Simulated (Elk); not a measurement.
# LuAs: a single-point run

The task is a single-point run on LuAs.

Program: Elk 11.2.3 (patched build). Level of theory: DFT, LDA (Perdew-Wang), all-electron APW+lo, Dirac cores, scalar-relativistic bands; ground state. These are calculated values, not measurements.

## 1. The starting structure

The structure is cubic, space group Fm-3m (No. 225). Conventional cell: a = 5.676 Å, b = 5.676 Å, c = 5.676 Å, α = 90.00°, β = 90.00°, γ = 90.00°. Lu (site symmetry m-3m) is surrounded by 6 As at 2.84 Å. As (site symmetry m-3m) has 6 Lu at 2.84 Å as nearest neighbours.

As a file:

```xyz
2
Lattice="0.0000 2.8382 2.8382 2.8382 0.0000 2.8382 2.8382 2.8382 0.0000" Properties=species:S:1:pos:R:3 pbc="T T T"
Lu    2.8382    2.8382    2.8382
As    0.0000    0.0000    0.0000
```

## 2. Input and run

Input file elk.in:

```
tasks
  0
xctype
  3

rgkmax
  7.5

gmaxvr
  14.0

lmaxapw
  9

lmaxo
  7

lmaxi
  2

nrmtscf
  1.5

lradstp
  4

nempty
  5

epspot
  1e-06

epsengy
  0.0001

maxscl
  80

swidth
  0.002

sppath
  './'

avec
  0.00000000000 5.36340320128 5.36340320128
  5.36340320128 0.00000000000 5.36340320128
  5.36340320128 5.36340320128 0.00000000000

atoms
  2
  'Lu.in'
  1
  0.500000000000 0.500000000000 0.500000000000   0.000 0.000 0.000
  'As.in'
  1
  0.000000000000 0.000000000000 0.000000000000   0.000 0.000 0.000

ngridk
  8 8 8
```

Command:

```bash
> OMP_NUM_THREADS=1 elk
```

Standard output:

```text
┌─────────────────────────────────┐
│ Elk code version 11.2.3 started │
└─────────────────────────────────┘

Error(readinput): error reading tasks
(blank line required after tasks block)
```

Wall time 0.01 s (1 thread of Arm Neoverse V2, shared host); peak memory 0.04 GiB.

## 3. Reading the log

Nothing was computed: the input was turned down at the start. The line that matters: «Error(readinput): error reading tasks (blank line required after tasks block) »

The file doesn't follow the program's format at this point.

The usual advice: mend the layout.

## 4. Second try

Changes to elk.in since step 2:

```diff
@@ -2,2 +2,3 @@
   0
+
 xctype
@@ -36,3 +37,3 @@
 maxscl
-  80
+  150
```

Command:

```bash
> OMP_NUM_THREADS=1 elk
```

The main lines of its log:

```text
┌─────────────────────────┐
│ Elk code version 11.2.3 │
└─────────────────────────┘

All units are atomic (Hartree, Bohr, etc.)

┌─────────────────────────────────────────────────┐
│ Ground-state run starting from atomic densities │
└─────────────────────────────────────────────────┘

Lattice vectors :
   0.000000000       5.363403201       5.363403201
   5.363403201       0.000000000       5.363403201
   5.363403201       5.363403201       0.000000000

Reciprocal lattice vectors :
 -0.5857461272      0.5857461272      0.5857461272
  0.5857461272     -0.5857461272      0.5857461272
  0.5857461272      0.5857461272     -0.5857461272

Unit cell volume      :    308.5683202
Brillouin zone volume :   0.8038745302

Muffin-tin inner radius fraction :   0.1000000000E-01

Nuclei treated as point charges

Species : 1 (Lu)
 parameters loaded from : Lu.in
 name : lutetium
 nuclear charge    :   -71.00000000
 electronic charge :    71.00000000
 atomic mass :    318945.3298
[... 154 lines left out ...]
 exchange                    :     -363.97175144899
 correlation                 :     -10.273191154672
 electron entropic           :    -0.97293823627034E-04
 total energy                :     -16830.495225808

Density of states at Fermi energy :    7.698706819
 (states/Hartree/unit cell)

Estimated indirect band gap :   0.1315941711E-01
 from k-point 6 to k-point 13
Estimated direct band gap   :   0.3342732620E-01
 at k-point 13

Charges :
 core                        :    64.00000000
 valence                     :    40.00000000
 interstitial                :    3.676040418
 muffin-tins (core leakage)
  species : 1 (Lu)
   atom 1                    :    69.00033783     (  0.7660829482E-06)
  species : 2 (As)
   atom 1                    :    31.32362175     (  0.3073051697E-03)
 total in muffin-tins        :    100.3239596
 total calculated charge     :    103.9992316
 total charge                :    104.0000000
 error                       :   0.7684058914E-03

┌──────────────────────────────┐
│ Self-consistent loop stopped │
└──────────────────────────────┘

Warning : core states of species 2 leak from the muffin-tin :   0.3073051697E-03

Wrote STATE.OUT
```

Run time: 12 s. Hardware: 1 thread of Arm Neoverse V2, shared host; peak memory 0.07 GiB.

## 5. Results

```
    quantity                     value
   first try                   refused
       cause       broken input format
  second try  converged, 17 SCF cycles
total energy           -457981.1022 eV
```

What this shows: The mended input goes through in 17 SCF cycles.
